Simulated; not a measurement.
# Comparing structures of Hf3N4

All numbers below come from DFT PBE, scalar-relativistic, plane waves, PAW. All cells share a 420 eV cutoff and Γ-centred k meshes spaced at most 0.3 Å⁻¹ (0.19 for metals, 2π included).

These are static lattice energies at zero pressure. Larger cells and other orderings weren't all tried, so the list isn't exhaustive. Spin–orbit coupling is left out.  Against the elements the lowest lies at -1.58 eV/atom.

3 of the 4 relaxed structures, chosen for unlike contacts. Contacts of a pair count up to 1.25 times its shortest distance.

```csv
cell,type or group,contacts,shortest Hf–N (Å),V (Å³/atom),gap on mesh (eV)
A,Pnma,Hf: 10.7 Hf + 6 N; N: 4.5 Hf,2.09,12.29,0.99
B,R-3m,Hf: 12 Hf + 4.7 N; N: 3.5 Hf,2.04,12.18,1.09
C,Fd-3m,Hf: 13.3 Hf + 5.3 N; N: 4 Hf,2.09,13.41,0.92
```

Ewald sums with the formal charges Hf +4, N -3 on these cells give, over the lowest: C 0.00, A 0.25, B 0.37 eV/atom.

Does density functional theory give the same order, and if not, why?

It gives A (Pnma) 0, C (Fd-3m) 12, B (R-3m) 73 meV/atom. Electrostatics alone would pick C (Fd-3m); the model leaves out short-range repulsion and covalency, which must decide here.

Run times: 9 of the runs behind this (inputs of 2 to 28 atoms) needed 4 s to 9 min of wall time each (median 65 s), on 1 to 8 threads of various Intel Xeon processors (where recorded). Some hosts were shared with other jobs. The program was a development build.
